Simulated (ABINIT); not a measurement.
# PbSe (Clausthalite) (Fm-3m) in ABINIT: settings compared

The runs below take PbSe (Clausthalite) through equation of state, band structure, with SOGGA, rPW86PBE, PBEsol, BP86, LDA.

Program: ABINIT 10.8.3 (patched build). These are calculated values, not measurements. Logs are shortened: lines on timing, memory, paths and dates and some standing lists are left out, and cuts for length are marked. The log counts tension as positive stress, the text compression.

**Experimental background.**

From a printed reference work, monograph, for a bulk crystal of PbSe: band gap 0.28 eV (direct) at 300 K; band gap 0.15 eV (direct) at 4.2 K.

How close the calculation comes is told below.

### 1 Starting point

The structure is cubic, space group Fm-3m (No. 225). Conventional cell: a = 6.121 Å, b = 6.121 Å, c = 6.121 Å, α = 90.00°, β = 90.00°, γ = 90.00°. Pb (site symmetry m-3m) has 6 Se at 3.06 Å as nearest neighbours. Se (site symmetry m-3m) has 6 Pb at 3.06 Å as nearest neighbours.

### 2 Equation of state, SOGGA

The input, run.abi:

```
# Datasets: one volume each
ndtset 7
getwfk -1
scalecart1 3*0.9795861087
scalecart2 3*0.9864848297
scalecart3 3*0.9932883884
scalecart4 3*1.0000000000
scalecart5 3*1.0066227096
scalecart6 3*1.0131594038
scalecart7 3*1.0196128224

# Pseudopotentials
pp_dirpath "./"
pseudos "Pb.GGA_PBE-JTH_sp.xml, Se.GGA_PBE-JTH.xml"

# Structure
acell 4.3284127397 4.3284127397 4.3284127397 Angstrom
rprim
     0.0000000000     0.7071067812     0.7071067812
     0.7071067812     0.0000000000     0.7071067812
     0.7071067812     0.7071067812     0.0000000000
ntypat 2
znucl 82 34
natom 2
typat 1 2
xred
     0.0000000000     0.0000000000     0.0000000000
     0.5000000000     0.5000000000     0.5000000000

# Plane-wave basis
ecut 15.0
pawecutdg 30.0

# k points
kptopt 1
ngkpt 8 8 8
nshiftk 1
shiftk 0.0 0.0 0.0

# Exchange and correlation
ixc -150130

# Bands and occupations
nband 9
occopt 3
tsmear 0.05 eV

# SCF cycle
nstep 100
tolvrs 1.0e-9

# Output
iomode 3
prtwf 1
prtden 0
prteig 0
prtebands 0
enunit 1
```

Potentials or basis: JTH PAW PBE v2.0 sp.

Run with:

```sh
> abinit run.abi > log 2>&1
```

run.abo:

```text
.Version 10.8.3 of ABINIT
 DATASET    1 : space group Fm -3 m (#225); Bravais cF (face-center cubic)
================================================================================
 Values of the parameters that define the memory need for DATASET  1.
     intxc =       0    ionmov =       0      iscf =      17    lmnmax =      13
     lnmax =       5     mgfft =      30  mpssoang =       3    mqgrid =    3001
     natom =       2  nloc_mem =       2    nspden =       1   nspinor =       1
    nsppol =       1      nsym =      48    n1xccc =       1    ntypat =       2
    occopt =       3   xclevel =       2
       mpw =        1036          nfft =       27000          nkpt =          29
 PAW method is used; the additional fine FFT grid is defined by:
   mgfftf=        40    nfftf =     64000
================================================================================
================================================================================
[... 71 lines left out ...]
 DATASET    7 : space group Fm -3 m (#225); Bravais cF (face-center cubic)
================================================================================
 Values of the parameters that define the memory need for DATASET  7.
     intxc =       0    ionmov =       0      iscf =      17    lmnmax =      13
     lnmax =       5     mgfft =      30  mpssoang =       3    mqgrid =    3001
     natom =       2  nloc_mem =       2    nspden =       1   nspinor =       1
    nsppol =       1      nsym =      48    n1xccc =       1    ntypat =       2
    occopt =       3   xclevel =       2
       mpw =        1155          nfft =       27000          nkpt =          29
 PAW method is used; the additional fine FFT grid is defined by:
   mgfftf=        45    nfftf =     91125
================================================================================
================================================================================

--------------------------------------------------------------------------------
------------- Echo of variables that govern the present computation ------------
--------------------------------------------------------------------------------
 -outvars: echo values of preprocessed input variables --------
            acell      8.1795146379E+00  8.1795146379E+00  8.1795146379E+00 Bohr
              amu      2.07200000E+02  7.89600000E+01
             ecut      1.50000000E+01 Hartree
           enunit           1
           getwfk          -1
              ixc     -150130
           jdtset        1    2    3    4    5    6    7
         kptrlatt        8    0    0      0    8    0      0    0    8
          kptrlen1     6.41003113E+01
          kptrlen2     6.45517368E+01
          kptrlen3     6.49969353E+01
          kptrlen4     6.54361171E+01
          kptrlen5     6.58694815E+01
          kptrlen6     6.62972174E+01
          kptrlen7     6.67195040E+01
            natom           2
            nband           9
           ndtset           7
            ngfft          30      30      30
[... 76 lines left out ...]

 chkinp: Checking input parameters for consistency, jdtset=   1.

 chkinp: Checking input parameters for consistency, jdtset=   2.
[... 36 lines left out ...]
 getcut: wavevector=  0.0000  0.0000  0.0000  ngfft=  40  40  40
         ecut(hartree)=     30.000   => boxcut(ratio)=   2.02472

--- Pseudopotential description ------------------------------------------------
- pspini: atom type   1  psp file is ./Pb.GGA_PBE-JTH_sp.xml
 Pseudopotential format is: paw10
 basis_size (lnmax)=  5 (lmn_size= 13), orbitals=   0   0   1   1   2
 Spheres core radius: rc_sph= 2.91365156
 Shapefunction is SIN type: shapef(r)=[sin(pi*r/rshp)/(pi*r/rshp)]**2
 Radius for shape functions =  2.21205640
 Compensation charge density is not taken into account in XC energy/potential

- pspini: atom type   2  psp file is ./Se.GGA_PBE-JTH.xml
 Pseudopotential format is: paw10
 basis_size (lnmax)=  4 (lmn_size=  8), orbitals=   0   0   1   1
 Spheres core radius: rc_sph= 2.21132333
 Shapefunction is BESSEL type: shapef(r,l)=aa(1,l)*jl(q(1,l)*r)+aa(2,l)*jl(q(2,l)*r)
 Radius for shape functions =  2.00656599
 Compensation charge density is not taken into account in XC energy/potential

   7.20428178E+02                                ecore*ucvol(ha*bohr**3)
--------------------------------------------------------------------------------

[... 1189 lines left out ...]
-Cartesian components of stress tensor (GPa)         [Pressure= -3.7946E+00 GPa]
- sigma(1 1)=  3.79458971E+00  sigma(3 2)=  0.00000000E+00
- sigma(2 2)=  3.79458971E+00  sigma(3 1)=  0.00000000E+00
- sigma(3 3)=  3.79458971E+00  sigma(2 1)=  0.00000000E+00

== END DATASET(S) ==============================================================
================================================================================

 -outvars: echo values of variables after computation  --------
            acell      8.1795146379E+00  8.1795146379E+00  8.1795146379E+00 Bohr
           etotal1    -1.3296792436E+01
           etotal2    -1.3297252482E+01
           etotal3    -1.3297379993E+01
           etotal4    -1.3297212931E+01
           etotal5    -1.3296776460E+01
           etotal6    -1.3296097102E+01
           etotal7    -1.3295203375E+01
            fcart1    -0.0000000000E+00 -0.0000000000E+00 -0.0000000000E+00
                      -0.0000000000E+00 -0.0000000000E+00 -0.0000000000E+00
            fcart2    -0.0000000000E+00 -0.0000000000E+00 -0.0000000000E+00
                      -0.0000000000E+00 -0.0000000000E+00 -0.0000000000E+00
            fcart3    -0.0000000000E+00 -0.0000000000E+00 -0.0000000000E+00
                      -0.0000000000E+00 -0.0000000000E+00 -0.0000000000E+00
            fcart4    -0.0000000000E+00 -0.0000000000E+00 -0.0000000000E+00
                      -0.0000000000E+00 -0.0000000000E+00 -0.0000000000E+00
            fcart5    -0.0000000000E+00 -0.0000000000E+00 -0.0000000000E+00
                      -0.0000000000E+00 -0.0000000000E+00 -0.0000000000E+00
[... 38 lines left out ...]
                       0.0000000000E+00  0.0000000000E+00  0.0000000000E+00
           xangst1     0.0000000000E+00  0.0000000000E+00  0.0000000000E+00
                       2.9981702237E+00  2.9981702237E+00  2.9981702237E+00
           xangst2     0.0000000000E+00  0.0000000000E+00  0.0000000000E+00
                       3.0192847941E+00  3.0192847941E+00  3.0192847941E+00
           xangst3     0.0000000000E+00  0.0000000000E+00  0.0000000000E+00
                       3.0401081060E+00  3.0401081060E+00  3.0401081060E+00
           xangst4     0.0000000000E+00  0.0000000000E+00  0.0000000000E+00
                       3.0606500001E+00  3.0606500001E+00  3.0606500001E+00
           xangst5     0.0000000000E+00  0.0000000000E+00  0.0000000000E+00
                       3.0809197962E+00  3.0809197962E+00  3.0809197962E+00
           xangst6     0.0000000000E+00  0.0000000000E+00  0.0000000000E+00
                       3.1009263293E+00  3.1009263293E+00  3.1009263293E+00
           xangst7     0.0000000000E+00  0.0000000000E+00  0.0000000000E+00
                       3.1206779850E+00  3.1206779850E+00  3.1206779850E+00
             xred      0.0000000000E+00  0.0000000000E+00  0.0000000000E+00
                       5.0000000000E-01  5.0000000000E-01  5.0000000000E-01
 Calculation completed.
```

It took 78 s on 1 thread of Arm Neoverse V2, shared host; peak memory 0.15 GiB.

Results:

```
Equilibrium volume                      : 28.05 Å³/atom
Bulk modulus                            : 56 GPa
Pressure derivative of the bulk modulus : 4.2
```

Energy against volume, from the lowest point:
```csv
volume (Å³/atom),energy (meV/atom)
26.951,7.99
27.524,1.73
28.097,0.00
28.671,2.27
29.244,8.21
29.818,17.45
30.391,29.61
```

Caveat: pressures at fixed basis lie under the slope of the energies; the PAW data sets were made with another functional, which shifts forces and pressure a little; this set keeps more shells in the core, which shifts pressures and gaps.

### 3 Equation of state, rPW86PBE

The input, run.abi:

```
ndtset 7
getwfk -1
scalecart1 3*0.9795861087
scalecart2 3*0.9864848297
scalecart3 3*0.9932883884
scalecart4 3*1.0000000000
scalecart5 3*1.0066227096
scalecart6 3*1.0131594038
scalecart7 3*1.0196128224

pp_dirpath "./"
pseudos "Pb.GGA_PBE-JTH_sp.xml, Se.GGA_PBE-JTH.xml"

acell 3*1.0 Angstrom
rprim
     0.0000000000     3.0606500000     3.0606500000
     3.0606500000     0.0000000000     3.0606500000
     3.0606500000     3.0606500000     0.0000000000
ntypat 2
znucl 82 34
natom 2
typat 1 2
xred
     0.0000000000     0.0000000000     0.0000000000
     0.5000000000     0.5000000000     0.5000000000

ecut 15.0
pawecutdg 30.0

kptopt 1
ngkpt 8 8 8
nshiftk 1
shiftk 0.0 0.0 0.0

ixc -144130

nband 9
occopt 3
tsmear 0.05 eV

nstep 100
tolvrs 1.0e-9

iomode 3
prtwf 1
prtden 0
prteig 0
prtebands 0
```

Potentials or basis: JTH PAW PBE v2.0 sp.

Run with:

```sh
> abinit run.abi > log 2>&1
```

run.abo:

```text
.Version 10.8.3 of ABINIT
 DATASET    1 : space group Fm -3 m (#225); Bravais cF (face-center cubic)
================================================================================
 Values of the parameters that define the memory need for DATASET  1.
     intxc =       0    ionmov =       0      iscf =      17    lmnmax =      13
     lnmax =       5     mgfft =      30  mpssoang =       3    mqgrid =    3001
     natom =       2  nloc_mem =       2    nspden =       1   nspinor =       1
    nsppol =       1      nsym =      48    n1xccc =       1    ntypat =       2
    occopt =       3   xclevel =       2
       mpw =        1036          nfft =       27000          nkpt =          29
 PAW method is used; the additional fine FFT grid is defined by:
   mgfftf=        40    nfftf =     64000
================================================================================
================================================================================
[... 71 lines left out ...]
 DATASET    7 : space group Fm -3 m (#225); Bravais cF (face-center cubic)
================================================================================
 Values of the parameters that define the memory need for DATASET  7.
     intxc =       0    ionmov =       0      iscf =      17    lmnmax =      13
     lnmax =       5     mgfft =      30  mpssoang =       3    mqgrid =    3001
     natom =       2  nloc_mem =       2    nspden =       1   nspinor =       1
    nsppol =       1      nsym =      48    n1xccc =       1    ntypat =       2
    occopt =       3   xclevel =       2
       mpw =        1155          nfft =       27000          nkpt =          29
 PAW method is used; the additional fine FFT grid is defined by:
[... 1385 lines left out ...]
            acell      1.8897261259E+00  1.8897261259E+00  1.8897261259E+00 Bohr
           etotal1    -1.3362971559E+01
           etotal2    -1.3365452921E+01
           etotal3    -1.3367498404E+01
           etotal4    -1.3369155620E+01
           etotal5    -1.3370456671E+01
           etotal6    -1.3371432033E+01
           etotal7    -1.3372118156E+01
            fcart1    -0.0000000000E+00 -0.0000000000E+00 -0.0000000000E+00
                      -0.0000000000E+00 -0.0000000000E+00 -0.0000000000E+00
            fcart2    -0.0000000000E+00 -0.0000000000E+00 -0.0000000000E+00
                      -0.0000000000E+00 -0.0000000000E+00 -0.0000000000E+00
            fcart3    -0.0000000000E+00 -0.0000000000E+00 -0.0000000000E+00
                      -0.0000000000E+00 -0.0000000000E+00 -0.0000000000E+00
            fcart4    -0.0000000000E+00 -0.0000000000E+00 -0.0000000000E+00
                      -0.0000000000E+00 -0.0000000000E+00 -0.0000000000E+00
            fcart5    -0.0000000000E+00 -0.0000000000E+00 -0.0000000000E+00
                      -0.0000000000E+00 -0.0000000000E+00 -0.0000000000E+00
[... 38 lines left out ...]
                       0.0000000000E+00  0.0000000000E+00  0.0000000000E+00
           xangst1     0.0000000000E+00  0.0000000000E+00  0.0000000000E+00
                       2.9981702236E+00  2.9981702236E+00  2.9981702236E+00
           xangst2     0.0000000000E+00  0.0000000000E+00  0.0000000000E+00
                       3.0192847940E+00  3.0192847940E+00  3.0192847940E+00
           xangst3     0.0000000000E+00  0.0000000000E+00  0.0000000000E+00
                       3.0401081060E+00  3.0401081060E+00  3.0401081060E+00
           xangst4     0.0000000000E+00  0.0000000000E+00  0.0000000000E+00
                       3.0606500000E+00  3.0606500000E+00  3.0606500000E+00
           xangst5     0.0000000000E+00  0.0000000000E+00  0.0000000000E+00
                       3.0809197961E+00  3.0809197961E+00  3.0809197961E+00
           xangst6     0.0000000000E+00  0.0000000000E+00  0.0000000000E+00
                       3.1009263292E+00  3.1009263292E+00  3.1009263292E+00
           xangst7     0.0000000000E+00  0.0000000000E+00  0.0000000000E+00
                       3.1206779849E+00  3.1206779849E+00  3.1206779849E+00
             xred      0.0000000000E+00  0.0000000000E+00  0.0000000000E+00
                       5.0000000000E-01  5.0000000000E-01  5.0000000000E-01
 Calculation completed.
```

It took 69 s on 1 thread of Arm Neoverse V2, shared host; peak memory 0.15 GiB.

What came out:

* Equilibrium volume: 31.70 Å³/atom (rough: see the caveat)
* Bulk modulus: 45 GPa (rough)

Energy against volume, from the lowest point:
```tsv
volume (Å³/atom)	energy (meV/atom)
26.951	124.45
27.524	90.69
28.097	62.85
28.671	40.31
29.244	22.61
29.818	9.34
30.391	0.00
```

Caveat: pressures at fixed basis lie under the slope of the energies; the minimum lies near or beyond the end of the volumes run; the PAW data sets were made with another functional, which shifts forces and pressure a little; this set keeps more shells in the core, which shifts pressures and gaps.

### 4 Equation of state, PBEsol

The input, run.abi:

```
# Datasets: one volume each
ndtset 7
getwfk -1
scalecart1 3*0.9795861087
scalecart2 3*0.9864848297
scalecart3 3*0.9932883884
scalecart4 3*1.0000000000
scalecart5 3*1.0066227096
scalecart6 3*1.0131594038
scalecart7 3*1.0196128224

# Pseudopotentials
pp_dirpath "./"
pseudos "Pb.GGA_PBE-JTH_sp.xml, Se.GGA_PBE-JTH.xml"

# Structure
acell 8.1795146323 8.1795146323 8.1795146323
rprim
     0.0000000000     0.7071067812     0.7071067812
     0.7071067812     0.0000000000     0.7071067812
     0.7071067812     0.7071067812     0.0000000000
ntypat 2
znucl 82 34
natom 2
typat 1 2
xred
     0.0000000000     0.0000000000     0.0000000000
     0.5000000000     0.5000000000     0.5000000000

# Plane-wave basis
ecut 15.0
pawecutdg 30.0

# k points
kptopt 1
ngkpt 8 8 8
nshiftk 1
shiftk 0.0 0.0 0.0

# Exchange and correlation
ixc -116133

# Bands and occupations
nband 9
occopt 3
tsmear 0.05 eV

# SCF cycle
nstep 100
tolvrs 1.0e-9

# Output
iomode 3
prtwf 1
prtden 0
prteig 0
prtebands 0
```

Run with:

```sh
> abinit run.abi > log 2>&1
```

It took 66 s on 1 thread of Arm Neoverse V2, shared host; peak memory 0.15 GiB.

It converged, with:

| Quantity | Value |
| --- | --- |
| Equilibrium volume | 28.48 Å³/atom |
| Bulk modulus | 55 GPa |
| Pressure derivative of the bulk modulus | 4.2 |

Energy against volume, from the lowest point:
| volume (Å³/atom) | energy (meV/atom) |
| --- | --- |
| 26.951 | 15.10 |
| 27.524 | 5.53 |
| 28.097 | 0.67 |
| 28.671 | 0.00 |
| 29.244 | 3.15 |
| 29.818 | 9.75 |
| 30.391 | 19.39 |

Caveat: pressures at fixed basis lie under the slope of the energies; the PAW data sets were made with another functional, which shifts forces and pressure a little; this set keeps more shells in the core, which shifts pressures and gaps. Spin-orbit coupling is left out, which matters for the levels of Pb.

[end of part 1 of 2]
